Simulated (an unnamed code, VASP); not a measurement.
This is a calculation of InP for the unnamed code.

File input.yaml:

```yaml
crystal:
  lattice:
    - [4.1681106533, 0.0, 0.0]
    - [-2.0840553266, 3.6096897115, 0.0]
    - [0.0, 0.0, 6.83999007]
  atoms:
    - { symbol: In, position: [0.322418, 0.66394, 0.010446] }
    - { symbol: In, position: [0.661494, 0.32268, 0.501192] }
    - { symbol: P, position: [0.343309, 0.664745, 0.372554] }
    - { symbol: P, position: [0.674528, 0.345404, 0.876676] }
hamiltonian:
  xc: pbe
  pseudopotentials: { kind: paw }
kpoints:
  mp_grid: { grid: [7, 7, 4] }
scf:
  occupations: { method: fermi_dirac, width: 0.05 }
output:
  forces: true
  stress: true
  eigenvalues: true
```

Potentials or basis: unnamed-code PAW.

Run with:

```console
$ dft run input.yaml --threads 1 --pin off --max-ram 3584MiB --backend cpu --events-out ev --progress --plain --runs-dir out
```

Task: Translate it to VASP 6.6.1. Potentials there: VASP PAW PBE potentials, release 64 (In_d, P).

Result: As run (the cutoff follows the program's own potentials):

The input INCAR:

```
PREC     = Accurate       # precision mode
ENCUT    = 520            # plane-wave cutoff, eV
EDIFF    = 1E-7           # SCF threshold, eV
ISMEAR   = -1             # smearing method
SIGMA    = 0.05           # smearing width, eV
LREAL    = False          # projectors in reciprocal space
LASPH    = True           # aspherical terms in the spheres
NELM     = 60             # most SCF steps
ALGO     = Normal         # electronic algorithm
ISIF     = 2              # what is computed and relaxed
LWAVE    = False          # write WAVECAR
LCHARG   = False          # write CHGCAR
GGA      = PE             # functional
NBANDS   = 26             # bands
```

The input KPOINTS:

```
regular mesh
0
Gamma
  7 7 4
```

File POSCAR:

```
InP
1.0
    4.1681106533      0.0000000000      0.0000000000
   -2.0840553266      3.6096897115      0.0000000000
    0.0000000000      0.0000000000      6.8399900700
In P
2 2
Direct
    0.3224180000      0.6639400000      0.0104460000
    0.6614940000      0.3226800000      0.5011920000
    0.3433090000      0.6647450000      0.3725540000
    0.6745280000      0.3454040000      0.8766760000
```

Potentials or basis: VASP PAW PBE potentials, release 64 (In_d, P).

Command:

```sh
$ cat potpaw_PBE.64/In_d/POTCAR potpaw_PBE.64/P/POTCAR > POTCAR
$ mpirun -np 1 vasp_std > vasp.out
```

Both were run:

|  | VASP | unnamed code | unnamed code less VASP |
| --- | --- | --- | --- |
| gap on the k mesh at the Fermi level (eV) | 0.56 | 0.56 | +0.003 |
| least direct gap on the mesh (eV) | 0.56 | 0.56 | +0.003 |
| pressure (GPa) | 1.8 | 1.9 | +0.05 |
| largest component of the traceless stress (GPa) | 1.19 | 1.21 | +0.014 |
| rms of the force components (eV/Å) | 0.391 | 0.393 | +0.0025 |

Atom by atom the forces differ by 0.003 eV/Å (rms over components). With one functional, cell and mesh, what is left measures potentials, basis and numerics.

Caveats: spin-orbit coupling is left out, which moves the levels of the heavy elements; odd divisions of the mesh miss points on the zone boundary, where band edges often lie, so the gap on the mesh can be too wide (unnamed code).

Run times:

- unnamed code: 32 s of wall time on 1 thread of an Intel Xeon at 2.3 GHz, started by `dft run input.yaml --threads 1 --pin off --max-ram 3584MiB --backend cpu --events-out ev --progress --plain --runs-dir out`.

Each run was timed once on a shared host, so it is rough. A time includes anything else that the run computed. The unnamed code was a development build. These times show the scale of the cost.
